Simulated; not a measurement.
Could Cu3Pt exist in this structure?

Plane-wave DFT with scalar-relativistic PAW potentials. The crystal relaxes under PBE to Pm-3m with a = 3.727 Å, 12.94 Å³/atom. No spin polarisation.

```cif
data_structure
_symmetry_space_group_name_H-M 'P 1'
_symmetry_Int_Tables_number 1
_cell_length_a 3.7271
_cell_length_b 3.7271
_cell_length_c 3.7271
_cell_angle_alpha 90.000
_cell_angle_beta 90.000
_cell_angle_gamma 90.000
_cell_volume 51.77
loop_
_atom_site_label
_atom_site_type_symbol
_atom_site_fract_x
_atom_site_fract_y
_atom_site_fract_z
_atom_site_occupancy
Cu1 Cu 0.00000 0.50000 0.50000 1
Cu2 Cu 0.50000 0.00000 0.50000 1
Cu3 Cu 0.50000 0.50000 0.00000 1
Pt1 Pt 0.00000 0.00000 0.00000 1
```

**Question.** Test it against the elements, against displacements at the zone centre and against strain.

**Answer.**
- Energy over the elements: -0.135 eV/atom (PBE, standard states in the same functional, gases uncorrected)
- Optical modes at Γ: all 9 real, 144 to 248 cm⁻¹ (LDA, no gap at this level, so no LO-TO term)
- Least eigenvalue of the elastic tensor: 79 GPa (LDA, smearing 0.15 eV on a cell relaxed with it; where the run has no gap this value hangs on mesh and smearing)

It passes all three tests. So it is a local minimum against everything tried and bound against the elements. Modes at other wave vectors, other structures and decomposition into other compounds weren't tested here. The modes and the tensor belong to cells relaxed at their own level (11.95 Å³/atom for the tensor), not to the cell shown; modes and shear constants soften as a cell grows, so the larger cell shown may fail a test that the smaller one passes.

Spin-orbit coupling is left out, which matters for the bands of heavy elements.

Timing: 7 timed runs behind this took 0.95 s to 6.3 min of wall time each (median 5.4 s), on 1 to 4 threads of Arm Neoverse V2 (where recorded). Of these: PBE cell relaxation (4 atoms), 21 s on 2 threads; LDA elastic-constant run (4 atoms), 2.3 min on one thread; LDA phonon run, 6.3 min on one thread. The times give a sense of scale, and aren't a controlled comparison. Some hosts were shared, so the times are rough. The program was a development build.
